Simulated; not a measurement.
AlRh: energy above lowest point against volume scale

Results calculated with an electronic-structure code, not measured. Free energy against uniform scaling of the volume at fixed shape and fractions; periodic cell, basis, potentials, k mesh and filling as listed.

The cell before it is scaled or strained (space group Pm-3m, No. 221):
```
cell vectors (Å)
   2.9773     0.0000     0.0000
   0.0000     2.9773     0.0000
   0.0000     0.0000     2.9773
atoms (fractions of the cell vectors)
Al  0.00000  0.00000  0.00000
Rh  0.50000  0.50000  0.50000
```

Settings of every row: functional PBE; dispersion none; potentials PAW; wave cutoff 450 eV; density cutoff 1800 eV; k mesh 8x8x8; k shift 0x0x0; occupations gaussian; smearing width 0.1 eV; spin none.

Limits: coarse k mesh, up to 40 meV an atom off; the cell comes from a prototype or a list of computed structures and needn't be the stable phase.

```
row  volume scale  V (Å³/atom)  energy above lowest point (meV/atom)
  1          0.94       12.404                                    66
  2          0.96       12.668                                  37.1
  3          0.98       12.932                                    17
  4             1       13.196                                   4.9
  5          1.02        13.46                                     0
  6          1.04       13.724                                     ?
  7          1.06       13.988                                   8.7
```

Question: what energy above lowest point should row 6 give?

Worked fit of energy above lowest point. Take u = (V_r/V)^(2/3) − 1 with V_r = 13.064 Å³ an atom, which is twice the finite (Eulerian) strain; such expansions in the strain, on which the Birch-Murnaghan equation of state is built, carry the rest volume and the bulk modulus. The shown rows have u = 0.03517, 0.02073, 0.00679, -0.00668, -0.01971, -0.04454. Least squares give energy above lowest point = 10.03 + 895.4 × u + 19638 × u² + 4560 × u³ meV/atom; a parabola predicts inner rows, each left out in turn, worse (root mean square 0.1 against 0.055 meV/atom). All shown rows lie on it to the printed digit. Its lowest point lies at u = -0.0230, or V = 13.53 Å³ an atom, and the curvature there gives the bulk modulus at fixed shape and fractions, B = (4/9)(1 + u)² E″(u)/V = 194 GPa. The withheld row has u = -0.03232, so the fit gives 10.03 + 895.4 × (-0.03232) + 19638 × (-0.03232)² + 4560 × (-0.03232)³ = 1.5 meV/atom.

The calculation gave 1.5 meV/atom. The fit meets it to the printed digit.

Cost: 7 timed runs behind this (inputs of 2 atoms) needed 0.37 to 0.63 s of wall time each (median 0.42 s), on one thread (processor not recorded). The program was a development build.
